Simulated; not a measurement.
# ZnIn2O4: computed properties

The calculation used DFT PBE, scalar-relativistic, plane waves, PAW.

Cutoff 420 eV; k points 6×6×6 on the computed 14-atom cell (Γ-centred); Gaussian smearing, width 0.02 eV; no spin polarisation.

The structure is relaxed at this level of theory with its symmetry kept. Whether it is the stable form of this composition wasn't checked.

```cif
data_structure
_symmetry_space_group_name_H-M 'Fd-3m:1'
_symmetry_Int_Tables_number 227
_cell_length_a 9.0444
_cell_length_b 9.0444
_cell_length_c 9.0444
_cell_angle_alpha 90.000
_cell_angle_beta 90.000
_cell_angle_gamma 90.000
_cell_volume 739.83
loop_
_atom_site_label
_atom_site_type_symbol
_atom_site_symmetry_multiplicity
_atom_site_Wyckoff_symbol
_atom_site_fract_x
_atom_site_fract_y
_atom_site_fract_z
_atom_site_occupancy
Zn1 Zn 8 b 0.25000 0.75000 0.25000 1
In1 In 16 c 0.87500 0.87500 0.12500 1
O1 O 32 e 0.38112 0.88112 0.38112 1
```

Question: Formation energy from the elements' standard states (uncorrected)?

Answer: -1.488 eV/atom.

Question: Kohn–Sham band gap?

Answer: 1.19 eV, indirect from L to Γ.

Question: Löwdin character of the top 1 eV of the valence band?

Answer: O 2p 89 %.

Question: Löwdin character of the lowest 1 eV of the conduction band?

Answer: In 5s 29 %, Zn 4s 23 %, O 2s 22 %, O 2p 20 %.

Question: Electron masses at the edge by Cartesian direction of the standard setting (m_e; degenerate bands sorted by energy; no spin-orbit coupling)?

Answer: x: 0.17; y: 0.17; z: 0.17.

Question: Hole masses at the edge by Cartesian direction of the standard setting (m_e; degenerate bands sorted by energy; no spin-orbit coupling)?

Answer: x: 10, 0.89; y: 10, 0.89; z: 10, 0.89.

Question: Bulk modulus?

Answer: 134 GPa.

Question: Its pressure derivative?

Answer: 4.7.

Question: Electronic dielectric constant xx, yy, zz of the standard setting (independent particles)?

Answer: 5.0, 5.0, 5.0.

Cost: 12 runs of about 33 core-minutes in all, on AMD EPYC (Zen 3) (shared hosts).